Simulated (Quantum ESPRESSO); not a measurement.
# InAs (P6_3mc) in Quantum ESPRESSO: reference runs

Aim: a first look at InAs with PBEsol, on the cell as given.

All numbers are computed with Quantum ESPRESSO 7.5; they aren't measurements. Logs are shortened: lines on timing, memory, paths and dates and some standing lists are left out, and cuts for length are marked.

**1. Starting point**

Symmetry: P6_3mc, No. 186, hexagonal system. The conventional cell has a = 4.311 Å, b = 4.311 Å, c = 7.089 Å, α = 90.00°, β = 90.00°, γ = 120.00°. In (site symmetry 3m) is surrounded by 4 As at 2.64 to 2.65 Å. As (site symmetry 3m) has 4 In at 2.64 to 2.65 Å as nearest neighbours.

Measurements of this composition are mostly on another form, of space group No. 216.

**2. Single point, PBEsol**

pw.in reads:

```
&CONTROL
  calculation = 'scf'
  prefix = 'pwscf'
  outdir = './tmp'
  pseudo_dir = './pseudo'
  tprnfor = .true.
  tstress = .true.
  disk_io = 'low'
/
&SYSTEM
  ibrav = 0
  celldm(1) = 8
  nat = 4
  ntyp = 2
  ecutwfc = 56
  ecutrho = 448
  nbnd = 26
  occupations = 'smearing'
  smearing = 'fd'
  degauss = 0.00367493
/
&ELECTRONS
  conv_thr = 8d-10
  electron_maxstep = 120
  mixing_beta = 0.5
/
ATOMIC_SPECIES
In   114.8180 in_pbesol_v1.4.uspp.F.UPF
As    74.9216 as_pbesol_v1.uspp.F.UPF
CELL_PARAMETERS alat
  1.0184205809673   0.0000000000000   0.0000000000000
 -0.5092102904955   0.8819780948542   0.0000000000000
  0.0000000000000   0.0000000000000   1.6744829127996
ATOMIC_POSITIONS crystal
In     0.3333333333    0.6666666667    0.0005881400
In     0.6666666667    0.3333333333    0.5005881400
As     0.3333333333    0.6666666667    0.3749118600
As     0.6666666667    0.3333333333    0.8749118600
K_POINTS automatic
7 7 4 0 0 0
```

pp_density.in reads:

```
&INPUTPP
  prefix = 'pwscf'
  outdir = './tmp'
  filplot = 'density.dat'
  plot_num = 0
/
&PLOT
  nfile = 1
  filepp(1) = 'density.dat'
  iflag = 3
  output_format = 6
  fileout = 'density.cube'
/
```

pp_potential.in reads:

```
&INPUTPP
  prefix = 'pwscf'
  outdir = './tmp'
  filplot = 'potential.dat'
  plot_num = 11
/
&PLOT
  nfile = 1
  filepp(1) = 'potential.dat'
  iflag = 3
  output_format = 6
  fileout = 'potential.cube'
/
```

Potentials or basis: GBRV 1.5 PBEsol.

The run is started by

```
$ OMP_NUM_THREADS=1 mpirun -n 2 pw.x -nk 2 -in pw.in > pw.out
$ OMP_NUM_THREADS=1 mpirun -n 1 pp.x -in pp_density.in > pp_density.out
$ OMP_NUM_THREADS=1 mpirun -n 1 pp.x -in pp_potential.in > pp_potential.out
```

pw.out:

```text
This program is part of the open-source Quantum ESPRESSO suite
     for quantum simulation of materials; please cite
[... 13 lines left out ...]
     --------------------
     sticks:   dense  smooth     PW     G-vecs:    dense   smooth      PW
     Sum        2053    1027    295               123367    43737    6665

     Using Slab Decomposition

     bravais-lattice index     =            0
     lattice parameter (alat)  =       8.0000  a.u.
     unit-cell volume          =     770.0797 (a.u.)^3
     number of atoms/cell      =            4
     number of atomic types    =            2
     number of electrons       =        36.00
     number of Kohn-Sham states=           26
     kinetic-energy cutoff     =      56.0000  Ry
     charge density cutoff     =     448.0000  Ry
     scf convergence threshold =      8.0E-10
     mixing beta               =       0.5000
     number of iterations used =            8  plain     mixing
     Exchange-correlation= SLA  PW   PSX  PSC
                           (   1   4  10   8   0   0   0)

     celldm(1)=   8.000000  celldm(2)=   0.000000  celldm(3)=   0.000000
     celldm(4)=   0.000000  celldm(5)=   0.000000  celldm(6)=   0.000000

     crystal axes: (cart. coord. in units of alat)
               a(1) = (   1.018421   0.000000   0.000000 )
               a(2) = (  -0.509210   0.881978   0.000000 )
               a(3) = (   0.000000   0.000000   1.674483 )

     reciprocal axes: (cart. coord. in units 2 pi/alat)
               b(1) = (  0.981913  0.566908 -0.000000 )
               b(2) = (  0.000000  1.133815  0.000000 )
               b(3) = (  0.000000 -0.000000  0.597199 )

     PseudoPot. # 1 for In read from file:
     in_pbesol_v1.4.uspp.F.UPF
     Pseudo is Ultrasoft + core correction, Zval = 13.0
     Generated by new atomic code, or converted to UPF format
     Using radial grid of  889 points,  6 beta functions with:
                l(1) =   0
                l(2) =   0
                l(3) =   1
                l(4) =   1
                l(5) =   2
                l(6) =   2
     Q(r) pseudized with  6 coefficients,  rinner =    1.400   1.400   1.400
                                                       1.400   1.400

     PseudoPot. # 2 for As read from file:
     as_pbesol_v1.uspp.F.UPF
     Pseudo is Ultrasoft + core correction, Zval =  5.0
     Generated by new atomic code, or converted to UPF format
     Using radial grid of  875 points,  6 beta functions with:
                l(1) =   0
                l(2) =   0
                l(3) =   1
                l(4) =   1
                l(5) =   2
                l(6) =   2
     Q(r) pseudized with  8 coefficients,  rinner =    1.300   1.300   1.300
                                                       1.300   1.300

     atomic species   valence    mass     pseudopotential
     In               13.00   114.81800     In( 1.00)
     As                5.00    74.92160     As( 1.00)

     12 Sym. Ops. (no inversion) found ( 6 have fractional translation)

   Cartesian axes

     site n.     atom                  positions (alat units)
         1        In     tau(   1) = (  -0.0000000   0.5879854   0.0009848  )
         2        In     tau(   2) = (   0.5092103   0.2939927   0.8382263  )
         3        As     tau(   3) = (  -0.0000000   0.5879854   0.6277835  )
         4        As     tau(   4) = (   0.5092103   0.2939927   1.4650250  )

     number of k points=    24  Fermi-Dirac smearing, width (Ry)=  0.0037
                       cart. coord. in units 2pi/alat
        k(    1) = (   0.0000000   0.0000000   0.0000000), wk =   0.0102041
        k(    2) = (   0.0000000   0.0000000   0.1492998), wk =   0.0204082
        k(    3) = (   0.0000000   0.0000000  -0.2985996), wk =   0.0102041
        k(    4) = (   0.0000000   0.1619736   0.0000000), wk =   0.0612245
        k(    5) = (   0.0000000   0.1619736   0.1492998), wk =   0.1224490
        k(    6) = (   0.0000000   0.1619736  -0.2985996), wk =   0.0612245
[... 16 lines left out ...]
        k(   23) = (   0.2805465   0.4859207   0.1492998), wk =   0.1224490
        k(   24) = (   0.2805465   0.4859207  -0.2985996), wk =   0.0612245

     Dense  grid:   123367 G-vectors     FFT dimensions: (  60,  60,  96)

     Smooth grid:    43737 G-vectors     FFT dimensions: (  40,  40,  64)

     Initial potential from superposition of free atoms

     starting charge      32.9995, renormalised to      36.0000
     Starting wfcs are   26 randomized atomic wfcs

     Self-consistent Calculation

     iteration #  1     ecut=    56.00 Ry     beta= 0.50
     Davidson diagonalization with overlap
     ethr =  1.00E-02,  avg # of iterations =  4.7

     total energy              =    -344.57932817 Ry
     estimated scf accuracy    <       5.09350100 Ry

     iteration #  2     ecut=    56.00 Ry     beta= 0.50
     Davidson diagonalization with overlap
     ethr =  1.00E-02,  avg # of iterations =  2.0

     total energy              =    -346.31194825 Ry
     estimated scf accuracy    <       0.48745378 Ry

     iteration #  3     ecut=    56.00 Ry     beta= 0.50
     Davidson diagonalization with overlap
     ethr =  1.35E-03,  avg # of iterations =  2.0

     total energy              =    -346.39499802 Ry
     estimated scf accuracy    <       0.01140985 Ry

     iteration #  4     ecut=    56.00 Ry     beta= 0.50
     Davidson diagonalization with overlap
     ethr =  3.17E-05,  avg # of iterations =  4.7

     total energy              =    -346.39648200 Ry
     estimated scf accuracy    <       0.00113291 Ry

     iteration #  5     ecut=    56.00 Ry     beta= 0.50
     Davidson diagonalization with overlap
     ethr =  3.15E-06,  avg # of iterations =  4.1

     total energy              =    -346.39658879 Ry
     estimated scf accuracy    <       0.00003836 Ry

     iteration #  6     ecut=    56.00 Ry     beta= 0.50
     Davidson diagonalization with overlap
     ethr =  1.07E-07,  avg # of iterations =  4.1

     total energy              =    -346.39661589 Ry
     estimated scf accuracy    <       0.00000263 Ry

     iteration #  7     ecut=    56.00 Ry     beta= 0.50
     Davidson diagonalization with overlap
     ethr =  7.29E-09,  avg # of iterations =  4.0

     total energy              =    -346.39661718 Ry
     estimated scf accuracy    <       0.00000012 Ry

     iteration #  8     ecut=    56.00 Ry     beta= 0.50
     Davidson diagonalization with overlap
     ethr =  3.25E-10,  avg # of iterations =  5.1

     total energy              =    -346.39661729 Ry
     estimated scf accuracy    <       0.00000005 Ry

     iteration #  9     ecut=    56.00 Ry     beta= 0.50
     Davidson diagonalization with overlap
     ethr =  1.38E-10,  avg # of iterations =  2.0

     End of self-consistent calculation

          k = 0.0000 0.0000 0.0000 (  5455 PWs)   bands (ev):

    -8.2728  -8.1612  -8.1571  -8.1571  -8.1392  -8.1392  -8.0575  -8.0575
    -8.0363  -8.0363  -5.5840  -4.1949   0.4551   5.1558   5.1558   5.7318
     6.0738   6.1762   6.1762   6.7543   9.8585   9.8585  10.1445  11.4015
    11.4015  13.5796

          k = 0.0000 0.0000 0.1493 (  5456 PWs)   bands (ev):

    -8.2572  -8.1785  -8.1549  -8.1549  -8.1423  -8.1423  -8.0539  -8.0539
    -8.0389  -8.0389  -5.4318  -4.4781   1.0305   4.1302   5.2803   5.2803
     5.9937   5.9937   6.9107   7.2507  10.0114  10.0357  10.0357  11.0833
    11.0833  12.6408

          k = 0.0000 0.0000-0.2986 (  5468 PWs)   bands (ev):

    -8.2187  -8.2187  -8.1491  -8.1491  -8.1491  -8.1491  -8.0460  -8.0460
    -8.0460  -8.0460  -5.0131  -5.0131   2.4102   2.4102   5.6093   5.6093
     5.6093   5.6093   7.2972   7.2972  10.4992  10.4992  10.4992  10.4992
    11.0146  11.0146

          k = 0.0000 0.1620 0.0000 (  5459 PWs)   bands (ev):

    -8.2833  -8.1813  -8.1543  -8.1502  -8.1304  -8.1303  -8.0604  -8.0568
    -8.0408  -8.0346  -5.4045  -4.0740   0.5317   3.9130   4.2332   4.8399
     5.8339   5.9617   7.3451   7.8303   9.5881  10.2154  10.4171  11.2955
    12.0159  12.5352

          k = 0.0000 0.1620 0.1493 (  5456 PWs)   bands (ev):

    -8.2695  -8.1987  -8.1492  -8.1476  -8.1336  -8.1335  -8.0571  -8.0533
    -8.0434  -8.0376  -5.2582  -4.3430   1.0497   3.5199   4.1349   4.9731
     5.4532   5.7545   7.7969   8.0280   9.5930  10.3144  10.4558  10.8411
    11.6761  12.5988

          k = 0.0000 0.1620-0.2986 (  5444 PWs)   bands (ev):

    -8.2352  -8.2352  -8.1409  -8.1409  -8.1409  -8.1409  -8.0500  -8.0500
    -8.0452  -8.0452  -4.8555  -4.8555   2.2396   2.2396   4.6878   4.6878
     5.3291   5.3291   8.2134   8.2134   9.8700   9.8700  11.0254  11.0254
    11.3086  11.3086

          k = 0.0000 0.3239 0.0000 (  5441 PWs)   bands (ev):

    -8.3057  -8.2321  -8.1415  -8.1377  -8.1117  -8.1103  -8.0666  -8.0516
    -8.0501  -8.0305  -4.9198  -3.7971   0.5706   2.4929   2.8516   4.2939
     5.1607   5.5221   7.9150   8.0417  10.0022  10.4937  10.6839  12.1948
    12.5964  12.7617
[... 87 lines left out ...]
    -8.3116  -8.2861  -8.1285  -8.1228  -8.1050  -8.1010  -8.0641  -8.0532
    -8.0436  -8.0328  -4.0546  -3.7236   0.3829   0.8353   3.1195   3.7880
     4.2494   4.5816   8.0740   8.7166   9.9603  10.0401  10.6305  12.6367
    13.2389  13.8850

          k = 0.1403 0.5669-0.2986 (  5456 PWs)   bands (ev):

    -8.2980  -8.2980  -8.1175  -8.1175  -8.1129  -8.1129  -8.0562  -8.0562
    -8.0391  -8.0391  -3.8903  -3.8903   0.4720   0.4720   3.6841   3.6841
     4.6036   4.6036   7.9321   7.9321   9.7733   9.7733  11.5676  11.5676
    13.5291  13.5291

          k = 0.2805 0.4859 0.0000 (  5414 PWs)   bands (ev):

    -8.3090  -8.2880  -8.1381  -8.1142  -8.1015  -8.1011  -8.0588  -8.0578
    -8.0486  -8.0343  -4.0250  -3.6553   0.5834   1.0738   2.5818   3.3015
     4.0484   4.0713   8.7674   9.7311  10.1530  11.2123  11.7860  11.8637
    12.6013  13.2168

          k = 0.2805 0.4859 0.1493 (  5450 PWs)   bands (ev):

    -8.3048  -8.2898  -8.1312  -8.1157  -8.1061  -8.1047  -8.0576  -8.0548
    -8.0467  -8.0391  -3.9694  -3.7060   0.4935   0.8328   2.7436   3.7430
     3.8219   4.4915   8.7220   9.2204   9.5809  11.1095  11.1686  12.0884
    12.8679  13.0018

          k = 0.2805 0.4859-0.2986 (  5436 PWs)   bands (ev):

    -8.2960  -8.2960  -8.1174  -8.1174  -8.1125  -8.1125  -8.0541  -8.0541
    -8.0446  -8.0446  -3.8353  -3.8353   0.5238   0.5238   3.1862   3.1862
     4.6718   4.6718   8.2227   8.2227  10.6677  10.6677  11.3408  11.3408
    12.5639  12.5639

     the Fermi energy is     6.1971 ev

!    total energy              =    -346.39661730 Ry
     estimated scf accuracy    <          2.5E-10 Ry
     smearing contrib. (-TS)   =      -0.00008700 Ry
     internal energy E=F+TS    =    -346.39653030 Ry

     The total energy is F=E-TS. E is the sum of the following terms:
     one-electron contribution =    -121.17029464 Ry
     hartree contribution      =      84.03692858 Ry
     xc contribution           =    -137.33797972 Ry
     ewald contribution        =    -171.92518451 Ry

     convergence has been achieved in   9 iterations

     Forces acting on atoms (cartesian axes, Ry/au):

     atom    1 type  1   force =    -0.00000000   -0.00000000    0.00013225
     atom    2 type  1   force =     0.00000000    0.00000000    0.00013225
     atom    3 type  2   force =     0.00000000   -0.00000000   -0.00013225
     atom    4 type  2   force =    -0.00000000    0.00000000   -0.00013225

     Total force =     0.000264     Total SCF correction =     0.000002

     Computing stress (Cartesian axis) and pressure

          total   stress  (Ry/bohr**3)                   (kbar)     P=       -6.64
  -0.00004285  -0.00000000   0.00000000           -6.30       -0.00        0.00
  -0.00000000  -0.00004285   0.00000000           -0.00       -6.30        0.00
   0.00000000   0.00000000  -0.00004965            0.00        0.00       -7.30

=------------------------------------------------------------------------------=
   JOB DONE.
=------------------------------------------------------------------------------=
```

Wall time 55 s (2 MPI ranks of AMD EPYC 7R43 (Zen 3), shared host); peak memory 0.66 GiB.

What came out:

* Free energy: -4712.9661 eV
* Pressure: -0.7 GPa
* Largest force: 0.003 eV/Å
* Band gap on the k mesh: none (metal or under the smearing width)

Forces in eV/Å, atoms in the order of the input:
```
In   0.000  0.000  0.003
In   0.000  0.000  0.003
As   0.000  0.000 -0.003
As   0.000  0.000 -0.003
```

Stress tensor (GPa, compression positive):
```
-0.63  0.00  0.00
 0.00 -0.63  0.00
 0.00  0.00 -0.73
```

Caveat: this crystal is a semiconductor, whose small gap the functional closes, so the metal is an error of the method.
